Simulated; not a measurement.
**YSb under pressure**

All numbers below come from an electronic-structure code, DFT PBEsol, scalar-relativistic, plane waves, PAW. Settings: 420 eV plane-wave cutoff, Γ-centred 12×12×12 mesh, Fermi-Dirac smearing of 0.15 eV. No spin polarisation. Phonons by linear response, acoustic sum rule imposed.

Relaxed structure:
Space group Fm-3m (No. 225). a = 6.116 Å, b = 6.116 Å, c = 6.116 Å, α = 90.00°, β = 90.00°, γ = 90.00°
```
atom site symmetry x y z
   Y    4b m-3m  0.5000  0.0000  0.0000
  Sb    4a m-3m  0.0000  0.0000  0.0000
```

In a metal, frequencies and elastic constants depend on the k mesh and the smearing, soft modes and shear constants most. Spin–orbit coupling is left out, which matters for heavy elements.

The cell is relaxed again at 3 and 10 GPa. How do volume, gap and optical modes at Γ (cm⁻¹, counted from the lowest optical one; a degenerate one stands once) change?

Answers

```csv
,0 GPa,3 GPa,10 GPa
V/V0,1.000,0.959,0.887
gap (eV),0.00,0.00,0.00
mode 1,170,183,210
```

Run times: 3 timed runs behind this (PBEsol phonon) took 42 to 44 s of wall time each, on one thread of Arm Neoverse V1. The hosts were shared, so the times are rough. The program was a development build.
